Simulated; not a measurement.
BaZrO3:

```
Ba Zr O
1.0
     4.19134    0.00000    0.00000
     0.00000    4.19134    0.00000
     0.00000    0.00000    4.19134
Ba Zr O
1 1 3
Direct
  0.00000 0.00000 0.00000
  0.50000 0.50000 0.50000
  0.50000 0.50000 0.00000
  0.50000 0.00000 0.50000
  0.00000 0.50000 0.50000
```

Base run:

- Program: an electronic-structure code
- Functional: PBEsol
- Potentials or basis: all-electron LAPW, scalar-relativistic
- Cutoff: 319 eV (chosen from the basis error)
- Basis error allowed: 0.002 eV/atom
- k mesh: 6 × 6 × 6
- Occupations: fermi-dirac, width 0.05 eV
- Spin: no spin polarisation

Its results: band gap on the k mesh 3.15 eV, indirect (least direct gap 3.35 eV); pressure -1.2 GPa.

Question: The run is repeated on the same cell with these changes: functional from PBEsol to r2SCAN. What comes out?

Answer: Band gap on the k mesh 3.75 eV, indirect (least direct gap 3.97 eV); pressure 1.6 GPa.

r2SCAN gives the wider gap, since meta-GGAs in the generalised Kohn-Sham scheme recover part of the derivative discontinuity.

Caveats: spin-orbit coupling is left out, which moves the levels of the heavy elements.

Wall-clock times with 5 atoms in the input: PBEsol band structure, 47 s; r2SCAN band structure, 55 s. They ran on 4 threads of AMD EPYC (Zen 3). This isn't a like-for-like benchmark. The hosts were shared with other jobs. The program was a development build.
